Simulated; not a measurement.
# NaFeO2: the effect of Hubbard term

The system is NaFeO2.

```
Fe Na O
1.0
     1.50900    0.87122    5.33705
    -1.50900    0.87122    5.33705
     0.00000   -1.74245    5.33705
Fe Na O
1 1 2
Direct
  0.50000 0.50000 0.50000
  0.00000 0.00000 0.00000
  0.23486 0.23486 0.23486
  0.76514 0.76514 0.76514
```

The cell is a database's computed one.

Alike in all runs:

| Quantity | Value |
| --- | --- |
| Program | unnamed code |
| Task | density of states |
| Functional | PBEsol |
| Potentials or basis | all-electron LAPW, scalar-relativistic |
| Cutoff | 357 eV (chosen from the basis error) |
| Basis error allowed | 0.002 eV/atom |
| k mesh | 10 × 10 × 10 |
| Occupations | fermi-dirac, width 0.05 eV |
| Spin | collinear spin, ferromagnetic start |
| Starting moments | [3.0, 0.0, 0.0, 0.0] μB |

Task: One run gave: gap on the mesh 0.56 eV; pressure 0.9 GPa; largest force 0.03 eV/Å. Which Hubbard term did it use?
A. Fe d U = 6 eV
B. Fe d U = 2 eV
C. Fe d U = 8 eV
D. none
E. Fe d U = 4 eV

Result: B.

```csv
Hubbard term,gap on the mesh (eV),pressure (GPa),largest force (eV/Å)
none,none,-0.7,0.10
Fe d U = 2 eV,0.56,0.9,0.03
Fe d U = 4 eV,1.31,1.6,0.03
Fe d U = 6 eV,2.03,2.3,0.02
Fe d U = 8 eV,2.69,3.0,0.01
```

Caveats: a cell with one magnetic atom can't hold antiferromagnetic order, which such compounds often take; the density of states is complete only up to the lowest level of the last band computed; the magnetic state may not be the lowest (some runs); U is the effective U less J, on atomic orbitals that reach past the spheres (some runs); semilocal functionals often make such compounds metallic where correlation or magnetic order opens a gap, which also shifts bond lengths (some runs).

A k mesh can miss the band edges.

A gap of «none» marks a metal or a gap under the smearing width.

Time and hardware: 5 timed runs behind this (inputs of 4 atoms) took 98 s to 2.4 min of wall time each (median 2.1 min), on 4 threads of Intel Xeon at 2.5 GHz (Skylake/Cascade Lake). Launch command: `dft run input.yaml --threads 4 --pin off --max-ram 12288MiB --backend cpu --events-out ev --progress --plain --runs-dir out`. The hosts were shared, and the program was a development build.
